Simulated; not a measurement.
CSeN: short molecular dynamics at 500 K

Method: DFT PBEsol, scalar-relativistic, plane waves, PAW. Settings: plane waves to 420 eV, k-mesh 2×2×1 (shifted by 0.5, 0.5, 0.0 steps), Fermi–Dirac smearing 0.043 eV. The mesh is coarse. No spin polarisation.

24 atoms, starting at 1.05 times the perfect crystal's volume (space group P2_12_12_1); Langevin thermostat at 500 K (friction 0.02 fs⁻¹), fixed cell; 93 steps of 2 fs. The run is short and not equilibrated.

First frame:

```
CELL_PARAMETERS angstrom
5.35928 0.00000 0.00000
0.00000 6.52188 0.00000
0.00000 0.00000 15.60105
ATOMIC_POSITIONS crystal
C 0.08903 0.02574 0.97606
C 0.37309 0.98373 0.48250
C 0.86275 0.40390 0.47318
C 0.94060 0.70482 0.68279
C 0.71445 0.54281 0.95602
C 0.37574 0.95302 0.24222
C 0.93410 0.29368 0.77833
C 0.73284 0.58419 0.28471
Se 0.33553 0.18454 0.17541
Se 0.48864 0.41175 0.89933
Se 0.86787 0.77393 0.34218
Se 0.34624 0.73356 0.66031
Se 0.09878 0.51000 0.38942
Se 0.95867 0.10918 0.07294
Se 0.65673 0.16056 0.81658
Se 0.48464 0.05081 0.58396
N 0.16039 0.07549 0.91099
N 0.35674 0.81475 0.29277
N 0.74522 0.65574 0.70819
N 0.65499 0.44062 0.24360
N 0.67733 0.37277 0.51491
N 0.81532 0.69157 0.96099
N 0.10502 0.39684 0.78618
N 0.26227 0.98203 0.41844
```

```yaml
Mean_temperature_over_the_second_half: 589 K
Mean_pressure_over_the_second_half_kinetic_part_included: 1.4 GPa
Mean_potential_energy_above_the_perfect_crystal_relaxed_at_volume_ratio_1;_besides_heat_the_difference_comes_from_the_volume_5_%_larger;_its_own_run_had_another_smearing_without_effect_beside_its_gap: 99 meV/atom
Mean-square_drift_of_C_from_first_to_last_step_mean_shift_of_all_atoms_removed: 0.34 Å²
Mean-square_drift_of_N_from_first_to_last_step_mean_shift_of_all_atoms_removed: 1.05 Å²
Mean-square_drift_of_Se_from_first_to_last_step_mean_shift_of_all_atoms_removed: 0.25 Å²
```

Pair distribution functions g(r), second half of the run, up to half the cell's height:

```csv
r (Å),C-N,C-Se,N-Se,Se-Se
1.05,0.0,0.0,0.0,0.0
1.15,37.1,0.0,0.0,0.0
1.25,3.2,0.0,0.0,0.0
1.35,0.0,0.0,0.0,0.0
1.45,0.0,0.0,0.0,0.0
1.55,0.0,0.0,0.0,0.0
1.65,0.0,0.0,0.0,0.0
1.75,0.0,3.6,0.0,0.0
1.85,0.0,10.0,0.0,0.0
1.95,0.0,2.3,0.0,0.0
2.05,0.0,0.0,0.0,0.0
2.15,0.0,0.0,0.0,0.0
2.25,0.0,0.0,0.0,0.7
2.35,0.0,0.0,1.0,5.8
2.45,0.0,0.0,1.0,2.7
2.55,0.1,0.0,1.4,0.4
```

Along the run (potential energy from its first value; pressure with the kinetic part):

```
t (fs) T (K)  ΔE_pot (meV/atom) P (GPa)
   0.0    479                0.0      4.4
   6.0    526              -12.2      3.1
  12.0    757              -47.9      1.0
  18.0    868              -83.0      0.3
  24.0   1139              -99.4     -0.8
  30.0   1079             -115.7      0.1
  36.0    930             -123.4      0.3
  42.0    755             -122.4      0.5
  48.0    688             -123.8      1.3
  54.0    719             -129.4      1.8
  60.0    672             -142.5      1.2
  66.0    715             -156.7      1.8
  72.0    695             -156.2      1.6
  78.0    550             -153.7      1.7
  84.0    690             -167.3     -0.1
  90.0    826             -169.3      0.2
  96.0    722             -166.0     -0.2
 102.0    642             -159.9     -0.3
 108.0    596             -157.2      1.6
 114.0    596             -171.2      0.9
 120.0    705             -183.5      2.2
 126.0    653             -183.7      1.5
 132.0    501             -178.0      2.3
 138.0    492             -172.5      2.4
 144.0    536             -175.3      1.1
 150.0    630             -180.8      1.6
 156.0    702             -182.9      1.0
 162.0    635             -183.9      1.6
 168.0    566             -181.2      1.7
 174.0    501             -180.3      2.0
 180.0    545             -176.8      1.8
 186.0    494             -172.7      0.4
```

Cost: 1 run of about 27 core-minutes (earlier runs that led there not counted), on Arm Neoverse V1 (shared hosts).